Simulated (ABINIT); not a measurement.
# SnS2 (Berndtite-2T) (P-3m1) in ABINIT: notebook

Aim: see how the results for SnS2 (Berndtite-2T) move with the level of theory and the settings. Levels: PBE, PBE0, HSE06. Tasks: single point.

All numbers are computed with ABINIT 10.8.3 (patched build); they aren't measurements. Logs are shortened: lines on timing, memory, paths and dates and some standing lists are left out, and cuts for length are marked. The log counts tension as positive stress, the text compression.

## Step 1: The crystal as given

It takes space group P-3m1 (No. 164, trigonal). The conventional cell has a = 3.639 Å, b = 3.639 Å, c = 5.868 Å, α = 90.00°, β = 90.00°, γ = 120.00°. Sn (site symmetry -3m) has 6 S at 2.56 Å as nearest neighbours. S (site symmetry 3m) has 3 Sn at 2.56 Å as nearest neighbours.

## Step 2: Single point, PBE

Contents of run.abi:

```
# Pseudopotentials
pp_dirpath "./"
pseudos "50_Sn_14_2.5_3.0_pbe_n_v1.0.psp8, 16_S_6_1.8_1.9_pbe_n_v1.0.psp8"

# Structure
acell 3.639 3.639 5.868 Angstrom
rprim
     1.0000000000     0.0000000000     0.0000000000
    -0.5000000000     0.8660254038     0.0000000000
     0.0000000000     0.0000000000     1.0000000000
ntypat 2
znucl 50 16
natom 3
typat 1 2 2
xcart
     0.0000000000     0.0000000000     0.0000000000
     3.4383566841     1.9851361568     8.3166846745
    -0.0000000003     3.9702723141     2.7722282248

# Plane-wave basis
ecut 18.0

# k points
kptopt 1
ngkpt 6 6 4
nshiftk 1
shiftk 0.0 0.0 0.0

# Exchange and correlation
ixc 11

# Bands and occupations
nband 15
occopt 1

# SCF cycle
nstep 100
tolvrs 1.0e-10
diemac 6.0

# Output
iomode 3
prtwf 0
prtden 0
prteig 0
prtebands 0
enunit 1
prtvol 2
```

Potentials or basis: SPMS NC PBE v1.0.

Launch:

```
> mpirun --bind-to none -np 8 abinit run.abi > log 2>&1
```

run.abo:

```text
.Version 10.8.3 of ABINIT
 Symmetries : space group P-3 m 1 (#164); Bravais hP (primitive hexag.)
================================================================================
 Values of the parameters that define the memory need of the present run
     intxc =       0    ionmov =       0      iscf =       7    lmnmax =       6
     lnmax =       6     mgfft =      45  mpssoang =       3    mqgrid =    3001
     natom =       3  nloc_mem =       1    nspden =       1   nspinor =       1
    nsppol =       1      nsym =      12    n1xccc =    2501    ntypat =       2
    occopt =       1   xclevel =       2
       mpw =        1689          nfft =       40500          nkpt =          24
================================================================================
================================================================================

--------------------------------------------------------------------------------
------------- Echo of variables that govern the present computation ------------
--------------------------------------------------------------------------------
 -outvars: echo values of preprocessed input variables --------
            acell      6.8767133722E+00  6.8767133722E+00  1.1088912907E+01 Bohr
              amu      1.18710000E+02  3.20660000E+01
           diemac      6.00000000E+00
             ecut      1.80000000E+01 Hartree
           enunit           1
              ixc          11
         kptrlatt        6    0    0      0    6    0      0    0    4
          kptrlen      4.12602802E+01
            natom           3
            nband          15
            ngfft          30      30      45
             nkpt          24
            nstep         100
             nsym          12
           ntypat           2
           prtden           0
        prtebands           0
           prteig           0
           prtvol           2
            prtwf           0
            rprim      1.0000000000E+00  0.0000000000E+00  0.0000000000E+00
                      -5.0000000000E-01  8.6602540380E-01  0.0000000000E+00
                       0.0000000000E+00  0.0000000000E+00  1.0000000000E+00
          spgroup         164
           tolvrs      1.00000000E-10
            typat      1  2  2
           xangst      0.0000000000E+00  0.0000000000E+00  0.0000000000E+00
                       1.8195000000E+00  1.0504888148E+00  4.4009999990E+00
                      -6.7335026444E-17  2.1009776296E+00  1.4670000010E+00
            xcart      0.0000000000E+00  0.0000000000E+00  0.0000000000E+00
                       3.4383566861E+00  1.9851361583E+00  8.3166846783E+00
                      -1.2724475866E-16  3.9702723166E+00  2.7722282286E+00
             xred      0.0000000000E+00  0.0000000000E+00  0.0000000000E+00
[... 225 lines left out ...]
 -16.98060  -16.88853  -16.88747  -16.84266  -16.83718   -8.51057   -6.99939   -1.98845
   0.22154    1.48558    1.95666    3.73517    3.99260    6.31232    8.92306
 kpt#   4, nband= 15, wtk=  0.02083, kpt=  0.5000  0.0000  0.0000 (reduced coord)
 -17.00127  -16.89707  -16.88483  -16.82771  -16.82257   -7.72464   -7.05675   -2.69608
  -0.19898    1.45004    1.63546    3.16250    3.91028    5.90268    8.70135
 kpt#   5, nband= 15, wtk=  0.04167, kpt=  0.1667  0.1667  0.0000 (reduced coord)
 -16.95955  -16.90243  -16.87746  -16.86026  -16.83822   -8.77491   -7.06736   -1.67569
   0.87237    0.89293    2.91222    3.03827    4.06188    6.97051    9.94896
 kpt#   6, nband= 15, wtk=  0.08333, kpt=  0.3333  0.1667  0.0000 (reduced coord)
 -16.97824  -16.90267  -16.88485  -16.84547  -16.82370   -7.82550   -6.93206   -2.62360
[... 40 lines left out ...]
 kpt#  20, nband= 15, wtk=  0.04167, kpt=  0.3333  0.0000  0.5000 (reduced coord)
 -16.98084  -16.88867  -16.88752  -16.84271  -16.83688   -8.35899   -7.23388   -1.99488
   0.12553    2.11438    2.41314    3.14940    3.68005    6.08605    9.20362
 kpt#  21, nband= 15, wtk=  0.02083, kpt=  0.5000  0.0000  0.5000 (reduced coord)
 -17.00162  -16.89731  -16.88503  -16.82787  -16.82233   -7.62189   -7.12797   -2.86262
  -0.65538    1.79861    2.38771    3.46623    3.55550    5.67907    8.92331
 kpt#  22, nband= 15, wtk=  0.04167, kpt=  0.1667  0.1667  0.5000 (reduced coord)
 -16.95982  -16.90241  -16.87769  -16.86014  -16.83799   -8.61514   -7.34777   -1.51812
   0.76617    1.57325    2.45083    3.34967    3.44812    6.95291    9.57427
 kpt#  23, nband= 15, wtk=  0.08333, kpt=  0.3333  0.1667  0.5000 (reduced coord)
 -16.97855  -16.90278  -16.88500  -16.84547  -16.82350   -7.71061   -7.04640   -2.65524
  -0.27009    0.86277    1.70940    3.57317    3.74843    6.64629    9.46844
 kpt#  24, nband= 15, wtk=  0.01389, kpt=  0.3333  0.3333  0.5000 (reduced coord)
 -16.94236  -16.94236  -16.86134  -16.86134  -16.82744   -7.13138   -7.13138   -2.95771
   0.09889    0.09889    0.58896    3.85840    3.85840    7.24995    9.58432
 Total charge density [el/Bohr^3]
)     Maximum=    7.1795E-01  at reduced coord.    0.9000    0.9000    0.9333
)Next maximum=    7.1795E-01  at reduced coord.    0.0000    0.9000    0.9333
)     Minimum=    1.3388E-03  at reduced coord.    0.0000    0.0000    0.4889
)Next minimum=    1.3388E-03  at reduced coord.    0.0000    0.0000    0.5111
   Integrated=    2.6000E+01

--- !EnergyTerms
iteration_state     : {dtset: 1, }
comment             : Components of total free energy in Hartree
kinetic             :  4.15593469356193E+01
hartree             :  2.31881980099859E+01
xc                  : -2.41323744569111E+01
Ewald energy        : -5.87863436710174E+01
psp_core            :  2.94779908221679E+00
local_psp           : -6.84625747317252E+01
non_local_psp       : -8.93775302041625E+00
total_energy        : -9.26237018522479E+01
total_energy_eV     : -2.52041932663410E+03
band_energy         : -6.66735479094860E+00
...

 Cartesian components of stress tensor (hartree/bohr^3)
  sigma(1 1)= -1.42457784E-04  sigma(3 2)=  0.00000000E+00
  sigma(2 2)= -1.42457785E-04  sigma(3 1)=  0.00000000E+00
  sigma(3 3)= -1.25275802E-04  sigma(2 1)=  0.00000000E+00

-Cartesian components of stress tensor (GPa)         [Pressure=  4.0227E+00 GPa]
- sigma(1 1)= -4.19125272E+00  sigma(3 2)=  0.00000000E+00
- sigma(2 2)= -4.19125273E+00  sigma(3 1)=  0.00000000E+00
- sigma(3 3)= -3.68574134E+00  sigma(2 1)=  0.00000000E+00

== END DATASET(S) ==============================================================
================================================================================

 -outvars: echo values of variables after computation  --------
            acell      6.8767133722E+00  6.8767133722E+00  1.1088912907E+01 Bohr
           etotal     -9.2623701852E+01
            fcart      3.1324792265E-28 -6.0284590821E-29 -0.0000000000E+00
                      -1.5662396133E-28  3.0142295411E-29 -5.0930444126E-03
                      -1.5662396133E-28  3.0142295411E-29  5.0930444126E-03
            rprim      1.0000000000E+00  0.0000000000E+00  0.0000000000E+00
                      -5.0000000000E-01  8.6602540380E-01  0.0000000000E+00
                       0.0000000000E+00  0.0000000000E+00  1.0000000000E+00
           strten     -1.4245778444E-04 -1.4245778467E-04 -1.2527580183E-04
                       0.0000000000E+00  0.0000000000E+00  0.0000000000E+00
           xangst      0.0000000000E+00  0.0000000000E+00  0.0000000000E+00
                       1.8195000000E+00  1.0504888148E+00  4.4009999990E+00
                      -6.7335026444E-17  2.1009776296E+00  1.4670000010E+00
             xred      0.0000000000E+00  0.0000000000E+00  0.0000000000E+00
                       6.6666666667E-01  3.3333333333E-01  7.4999999983E-01
                       3.3333333333E-01  6.6666666667E-01  2.5000000017E-01
 Calculation completed.
```

It took 7 s on 8 MPI ranks of Intel Xeon Platinum 8375C at 2.90GHz (Ice Lake), shared host; peak memory 0.48 GiB.

What came out:

```yaml
Free_energy: -2520.4193 eV
Pressure: 4.0 GPa
Largest_force: 0.262 eV/Å
Band_gap_on_the_k_mesh: 1.42 eV, indirect (least direct gap 1.91 eV)
Valence_electrons_inside_the_program's_atomic_spheres: Sn 10.38; S 3.89
```

Forces in eV/Å, atoms in the order of the input:
```
Sn   0.000  0.000  0.000
S    0.000  0.000 -0.262
S    0.000  0.000  0.262
```

Stress tensor (GPa, compression positive):
```
4.19 0.00 0.00
0.00 4.19 0.00
0.00 0.00 3.69
```

Caveat: spin-orbit coupling is left out, which moves the levels of the heavy elements; this functional lacks dispersion, which binds the layers, so the pressure and a relaxed spacing across them are unreliable.

## Step 3: Single point, PBE0

run.abi, as its differences from that of step 2:

```diff
@@ -29,3 +29,3 @@
 # Exchange and correlation
-ixc 11
+ixc 41
 
@@ -36,5 +36,5 @@
 # SCF cycle
-nstep 100
-tolvrs 1.0e-10
+nstep 60
 diemac 6.0
+toldfe 1.0e-7
```

Potentials or basis: SPMS NC PBE v1.0.

Launch:

```
> mpirun --bind-to none -np 8 abinit run.abi > log 2>&1
```

run.abo:

```text
.Version 10.8.3 of ABINIT
 Symmetries : space group P-3 m 1 (#164); Bravais hP (primitive hexag.)
================================================================================
 Values of the parameters that define the memory need of the present run
     intxc =       0    ionmov =       0      iscf =       7    lmnmax =       6
     lnmax =       6     mgfft =      45  mpssoang =       3    mqgrid =    3001
     natom =       3  nloc_mem =       1    nspden =       1   nspinor =       1
    nsppol =       1      nsym =      12    n1xccc =    2501    ntypat =       2
    occopt =       1   xclevel =       2
       mpw =        1689          nfft =       40500          nkpt =          24
================================================================================
================================================================================

--------------------------------------------------------------------------------
------------- Echo of variables that govern the present computation ------------
--------------------------------------------------------------------------------
 -outvars: echo values of preprocessed input variables --------
            acell      6.8767133722E+00  6.8767133722E+00  1.1088912907E+01 Bohr
              amu      1.18710000E+02  3.20660000E+01
           diemac      6.00000000E+00
             ecut      1.80000000E+01 Hartree
           enunit           1
              ixc          41
         kptrlatt        6    0    0      0    6    0      0    0    4
          kptrlen      4.12602802E+01
            natom           3
[... 334 lines left out ...]
...

--- !EnergyTermsDC
iteration_state     : {dtset: 1, }
comment             : '"Double-counting" decomposition of free energy'
band_energy         : -8.07117920782190E+00
Ewald energy        : -5.87863436710174E+01
psp_core            :  2.94779908221679E+00
xc_dc               : -2.84006169382967E+01
total_energy_dc     : -9.23103407349192E+01
...

 Cartesian components of stress tensor (hartree/bohr^3)
  sigma(1 1)=  3.45109471E-06  sigma(3 2)=  0.00000000E+00
  sigma(2 2)=  3.45109447E-06  sigma(3 1)=  0.00000000E+00
  sigma(3 3)=  1.80069004E-05  sigma(2 1)=  0.00000000E+00

-Cartesian components of stress tensor (GPa)         [Pressure= -2.4428E-01 GPa]
- sigma(1 1)=  1.01534712E-01  sigma(3 2)=  0.00000000E+00
- sigma(2 2)=  1.01534705E-01  sigma(3 1)=  0.00000000E+00
- sigma(3 3)=  5.29781301E-01  sigma(2 1)=  0.00000000E+00

== END DATASET(S) ==============================================================
================================================================================

 -outvars: echo values of variables after computation  --------
            acell      6.8767133722E+00  6.8767133722E+00  1.1088912907E+01 Bohr
           etotal     -9.2310433230E+01
            fcart     -0.0000000000E+00 -0.0000000000E+00 -0.0000000000E+00
                      -0.0000000000E+00 -0.0000000000E+00  6.2860100921E-03
                      -0.0000000000E+00 -0.0000000000E+00 -6.2860100921E-03
            rprim      1.0000000000E+00  0.0000000000E+00  0.0000000000E+00
                      -5.0000000000E-01  8.6602540380E-01  0.0000000000E+00
                       0.0000000000E+00  0.0000000000E+00  1.0000000000E+00
           strten      3.4510947070E-06  3.4510944736E-06  1.8006900416E-05
                       0.0000000000E+00  0.0000000000E+00  0.0000000000E+00
           xangst      0.0000000000E+00  0.0000000000E+00  0.0000000000E+00
                       1.8195000000E+00  1.0504888148E+00  4.4009999990E+00
                      -6.7335026444E-17  2.1009776296E+00  1.4670000010E+00
             xred      0.0000000000E+00  0.0000000000E+00  0.0000000000E+00
                       6.6666666667E-01  3.3333333333E-01  7.4999999983E-01
                       3.3333333333E-01  6.6666666667E-01  2.5000000017E-01
 Calculation completed.
```

It took 43 min on 8 MPI ranks of Intel Xeon Platinum 8375C at 2.90GHz (Ice Lake), shared host; peak memory 0.96 GiB.

What came out:

- Free energy: -2511.8949 eV
- Pressure: -0.2 GPa
- Largest force: 0.323 eV/Å
- Band gap on the k mesh: 2.93 eV, indirect (least direct gap 3.31 eV)
- Valence electrons inside the program's atomic spheres: Sn 10.35; S 3.88

Forces in eV/Å, atoms in the order of the input:
```
Sn   0.000  0.000  0.000
S    0.000  0.000  0.323
S    0.000  0.000 -0.323
```

Stress tensor (GPa, compression positive):
```
-0.10  0.00  0.00
 0.00 -0.10  0.00
 0.00  0.00 -0.53
```

Caveat: the potentials were made for another functional, which shifts forces and pressure; spin-orbit coupling is left out, which moves the levels of the heavy elements; this functional lacks dispersion, which binds the layers, so the pressure and a relaxed spacing across them are unreliable. A k mesh can miss the band edges.

(Continued in part 2 of 2.)
